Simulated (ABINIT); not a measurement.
Input of an ABINIT 10.8.3 (patched build) run:

Contents of run.abi:

```
# Datasets: one volume each
ndtset 7
getwfk -1
scalecart1 3*0.9795861087
scalecart2 3*0.9864848297
scalecart3 3*0.9932883884
scalecart4 3*1.0000000000
scalecart5 3*1.0066227096
scalecart6 3*1.0131594038
scalecart7 3*1.0196128224

# Pseudopotentials
pp_dirpath "./"
pseudos "W.upf, B.upf"

# Structure
acell 3*1.0 Angstrom
rprim
     1.5809060600    -4.2411156800     0.0000000000
     1.5809060600     4.2411156800     0.0000000000
     0.0000000000     0.0000000000     3.0951265000
ntypat 2
znucl 74 5
natom 4
typat 1 1 2 2
xred
     0.1446147700     0.8553852300     0.2500000000
     0.8553852300     0.1446147700     0.7500000000
     0.4389781600     0.5610218400     0.2500000000
     0.5610218400     0.4389781600     0.7500000000
chkprim 0
chksymtnons 0
tolsym 1.0e-6

# Plane-wave basis
ecut 38.0

# k points
kptopt 1
ngkpt 9 9 9
nshiftk 1
shiftk 0.0 0.0 0.0

# Exchange and correlation
ixc -116133

# Bands and occupations
nband 21
occopt 3
tsmear 0.00183747

# SCF cycle
nstep 100
tolvrs 1.0e-10

# Output
iomode 3
prtwf 1
prtden 0
prteig 0
prtebands 0
```

Potentials or basis: PseudoDojo NC SR PBEsol v0.4.1 standard.

The run is started by

```sh
$ abinit run.abi > log 2>&1
```

Question: What does it give for the equilibrium volume?

Answer: 10.28 Å³/atom.

Question: What does it give for the pressure derivative of the bulk modulus?

Answer: 4.2.

Question: Estimate the bulk modulus at fixed shape and positions.

Answer: 361 GPa.

Energy against volume, from the lowest point:
| volume (Å³/atom) | energy (meV/atom) |
| --- | --- |
| 9.754 | 31.98 |
| 9.961 | 10.62 |
| 10.169 | 0.32 |
| 10.376 | 0.00 |
| 10.584 | 8.67 |
| 10.791 | 25.44 |
| 10.999 | 49.51 |

Caveat: pressures at fixed basis lie under the slope of the energies; the cell was scaled at fixed shape and fractional positions, which overstates the stiffness of a crystal with free parameters, most of all of layers and chains. Spin-orbit coupling is left out, which matters for the levels of W.

Time and hardware: the PBEsol equation of state behind this (4 atoms in its input) took 54 min on one thread of Intel Xeon Platinum 8259CL (Skylake/Cascade Lake). The host was shared, so the time is rough.
